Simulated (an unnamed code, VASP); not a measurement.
**One calculation of CsH, two programs**

File INCAR:

```
SYSTEM = CsH
PREC = Accurate
ENCUT = 600
EDIFF = 1E-6
ISMEAR = 0
SIGMA = 0.02
LREAL = .False.
LASPH = .True.
NELM = 100
ALGO = Normal
ISIF = 3
LWAVE = .False.
LCHARG = .False.
GGA = PS
IBRION = 2
NSW = 100
EDIFFG = -0.005
```

File KPOINTS:

```
Automatic mesh
0
Gamma
  8 8 8
  0 0 0
```

POSCAR

```
CsH
1.0
    3.8184085400      0.0000000000      0.0000000000
    0.0000000000      3.8184085400      0.0000000000
    0.0000000000      0.0000000000      3.8184085400
Cs H
1 1
Direct
    0.0000000000      0.0000000000      0.0000000000
    0.5000000000      0.5000000000      0.5000000000
```

Input for the unnamed code:

```yaml
crystal:
  lattice:
    - [3.81840854, 0.0, 0.0]
    - [0.0, 3.81840854, 0.0]
    - [0.0, 0.0, 3.81840854]
  atoms:
    - { symbol: Cs, position: [0.0, 0.0, 0.0] }
    - { symbol: H, position: [0.5, 0.5, 0.5] }
basis:
  ecutwfc: 420
kpoints:
  mp_grid: { grid: [8, 8, 8] }
hamiltonian:
  xc: pbesol
scf:
  occupations: { method: gaussian, width: 0.02 }
output:
  forces: true
  stress: true
  eigenvalues: true
relax:
  adjacent_minimum: "off"
  f_tol: 0.005
  max_steps: 80
  cell: { stress_tol: 0.05 }
```

The cell comes from a database or a generator and needn't be the stable form of this composition.

Alike in both runs: task relaxation of cell and atoms; functional PBEsol; k mesh 8 × 8 × 8; occupations gaussian, width 0.02 eV; no spin polarisation.

```csv
,VASP,unnamed code
version,VASP 6.6.1,unnamed code
potentials or method,"VASP PAW PBE potentials, release 64 (Cs_sv, H)","scalar-relativistic, plane waves, PAW"
plane-wave cutoff (eV),600,420
valence electrons in the cell,10,10
```

|  | VASP | unnamed code | unnamed code less VASP |
| --- | --- | --- | --- |
| gap on the k mesh at the Fermi level, each at its own relaxed structure (eV) | 2.50 | 2.54 | +0.043 |
| relaxed volume (Å³/atom) | 26.00 | 25.84 | -0.167 |
| relaxed cell length with the largest relative difference (Å) | 3.733 | 3.725 | -0.0080 |
| energy change over the relaxation (meV/atom) | -5 | -6 | -1.0 |

Caveats: the PAW data sets were made with another functional, which shifts forces and pressure a little (VASP); spin-orbit coupling is left out, which moves the levels of the heavy elements. A k mesh can miss the band edges. Expect the measured gap to be larger: semilocal functionals such as PBEsol lack the derivative discontinuity.

Time and hardware:

- unnamed code: 4.9 s of wall time on 1 thread (processor not recorded), started by `dft run input.yaml --threads 1 --pin off --max-ram 1331MiB --backend cpu --events-out ev --progress --plain --runs-dir out`.

Each run was timed once on a host shared with other jobs, which can slow it. The unnamed code's time covers its whole relaxation, of 5 steps. The unnamed code was a development build. These times show the scale of the cost.
